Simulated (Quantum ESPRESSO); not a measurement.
# Cu (Fm-3m) in Quantum ESPRESSO: settings compared, part 2 of 2

Quantum ESPRESSO 7.5. Earlier steps stand in the parts before.

**4. Single point, LDA, 11.34 Å³/atom**

pw.in reads:

```
&CONTROL
  calculation = 'scf'
  prefix = 'pwscf'
  outdir = './tmp'
  pseudo_dir = './pseudo'
  tprnfor = .true.
  tstress = .true.
  disk_io = 'nowf'
/
&SYSTEM
  ibrav = 0
  nat = 1
  ntyp = 1
  ecutwfc = 56
  ecutrho = 448
  nbnd = 16
  occupations = 'smearing'
  smearing = 'fd'
  degauss = 0.00367493
/
&ELECTRONS
  conv_thr = 2d-10
  electron_maxstep = 120
  mixing_beta = 0.5
/
ATOMIC_SPECIES
Cu    63.5460 cu_lda_v1.2.uspp.F.UPF
CELL_PARAMETERS angstrom
   0.0000000000    1.7830713297    1.7830713297
   1.7830713297    0.0000000000    1.7830713297
   1.7830713297    1.7830713297    0.0000000000
ATOMIC_POSITIONS crystal
Cu     0.0000000000    0.0000000000    0.0000000000
K_POINTS automatic
13 13 13 0 0 0
```

Started as:

```console
OMP_NUM_THREADS=1 mpirun -n 2 pw.x -nk 2 -in pw.in > pw.out
```

It converged, with:

| Item | Value |
| --- | --- |
| Free energy | -5490.5799 eV |
| Pressure | -6.9 GPa |
| Band gap on the k mesh | none (metal or under the smearing width) |

**5. Single point, LDA, 11.57 Å³/atom**

pw.in: that of step 4 with these lines changed.

```diff
@@ -28,5 +28,5 @@
 CELL_PARAMETERS angstrom
-   0.0000000000    1.7830713297    1.7830713297
-   1.7830713297    0.0000000000    1.7830713297
-   1.7830713297    1.7830713297    0.0000000000
+   0.0000000000    1.7953687620    1.7953687620
+   1.7953687620    0.0000000000    1.7953687620
+   1.7953687620    1.7953687620    0.0000000000
 ATOMIC_POSITIONS crystal
```

Started as:

```console
OMP_NUM_THREADS=1 mpirun -n 2 pw.x -nk 2 -in pw.in > pw.out
```

Results (log left out):

```yaml
Free_energy: -5490.5683 eV
Pressure: -9.9 GPa
Band_gap_on_the_k_mesh: none (metal or under the smearing width)
```

**6. Single point, LDA, 11.81 Å³/atom**

pw.in: that of step 5 with these lines changed.

```diff
@@ -28,5 +28,5 @@
 CELL_PARAMETERS angstrom
-   0.0000000000    1.7953687620    1.7953687620
-   1.7953687620    0.0000000000    1.7953687620
-   1.7953687620    1.7953687620    0.0000000000
+   0.0000000000    1.8075000000    1.8075000000
+   1.8075000000    0.0000000000    1.8075000000
+   1.8075000000    1.8075000000    0.0000000000
 ATOMIC_POSITIONS crystal
```

Potentials or basis: GBRV 1.5 LDA.

Started as:

```console
OMP_NUM_THREADS=1 mpirun -n 2 pw.x -nk 2 -in pw.in > pw.out
```

It converged, with:

```yaml
Free_energy: -5490.5524 eV
Pressure: -12.6 GPa
Band_gap_on_the_k_mesh: none (metal or under the smearing width)
```

**7. Single point, LDA, 12.05 Å³/atom**

pw.in: that of step 6 with these lines changed.

```diff
@@ -28,5 +28,5 @@
 CELL_PARAMETERS angstrom
-   0.0000000000    1.8075000000    1.8075000000
-   1.8075000000    0.0000000000    1.8075000000
-   1.8075000000    1.8075000000    0.0000000000
+   0.0000000000    1.8194705475    1.8194705475
+   1.8194705475    0.0000000000    1.8194705475
+   1.8194705475    1.8194705475    0.0000000000
 ATOMIC_POSITIONS crystal
```

Started as:

```console
OMP_NUM_THREADS=1 mpirun -n 2 pw.x -nk 2 -in pw.in > pw.out
```

Results (log left out):

```yaml
Free_energy: -5490.5329 eV
Pressure: -14.9 GPa
Band_gap_on_the_k_mesh: none (metal or under the smearing width)
```

**8. Single point, LDA, 12.28 Å³/atom**

pw.in: that of step 7 with these lines changed.

```diff
@@ -28,5 +28,5 @@
 CELL_PARAMETERS angstrom
-   0.0000000000    1.8194705475    1.8194705475
-   1.8194705475    0.0000000000    1.8194705475
-   1.8194705475    1.8194705475    0.0000000000
+   0.0000000000    1.8312856224    1.8312856224
+   1.8312856224    0.0000000000    1.8312856224
+   1.8312856224    1.8312856224    0.0000000000
 ATOMIC_POSITIONS crystal
```

Started as:

```console
OMP_NUM_THREADS=1 mpirun -n 2 pw.x -nk 2 -in pw.in > pw.out
```

Results (log left out):

| Property | Result |
| --- | --- |
| Free energy | -5490.5102 eV |
| Pressure | -16.9 GPa |
| Band gap on the k mesh | none (metal or under the smearing width) |

**9. Single point, LDA, 12.52 Å³/atom**

pw.in: that of step 8 with these lines changed.

```diff
@@ -28,5 +28,5 @@
 CELL_PARAMETERS angstrom
-   0.0000000000    1.8312856224    1.8312856224
-   1.8312856224    0.0000000000    1.8312856224
-   1.8312856224    1.8312856224    0.0000000000
+   0.0000000000    1.8429501765    1.8429501765
+   1.8429501765    0.0000000000    1.8429501765
+   1.8429501765    1.8429501765    0.0000000000
 ATOMIC_POSITIONS crystal
```

Potentials or basis: GBRV 1.5 LDA.

Started as:

```console
OMP_NUM_THREADS=1 mpirun -n 2 pw.x -nk 2 -in pw.in > pw.out
```

It converged, with:

| Item | Value |
| --- | --- |
| Free energy | -5490.4845 eV |
| Pressure | -18.8 GPa |
| Band gap on the k mesh | none (metal or under the smearing width) |

**10. Equation of state, LDA**

This step only gathers the single runs of the series.

Results:

```
Equilibrium volume : 10.92 Å³/atom (rough: see the caveat)
Bulk modulus       : 186 GPa (rough)
```

Energy against volume, from the lowest point:
```tsv
volume (Å³/atom)	energy (meV/atom)
11.102	0.00
11.338	6.83
11.574	18.41
11.810	34.24
12.047	53.75
12.283	76.52
12.519	102.20
```

Caveat: the minimum lies near or beyond the end of the volumes run.

**11. The reference run**

An earlier run on the cell as given: functional PBEsol; potentials or basis GBRV 1.5 PBEsol; cutoff 762 eV; density cutoff 6095 eV; k mesh 13 × 13 × 13; occupations fermi-dirac, width 0.05 eV; no spin polarisation.

- Pressure: -6.6 GPa
- Band gap on the k mesh: none (metal or under the smearing width)

**12. Overview**

```csv
task,level,potentials or basis,form of the LDA correlation,gap on the mesh (eV),pressure (GPa)
band structure,PBEsol,GBRV 1.5 PBEsol,-,none,-6.6
equation of state,LDA,GBRV 1.5 LDA,PZ81,-,-
single point,PBEsol,GBRV 1.5 PBEsol,-,none,-6.6
```

Alike in all rows: no spin polarisation; cell as given; k mesh 13 × 13 × 13; cutoff (eV) 762; smearing fermi-dirac 0.05 eV.

Caveats: the minimum lies near or beyond the end of the volumes run (some runs).

Absolute energies hang on the potentials; compare differences alone.
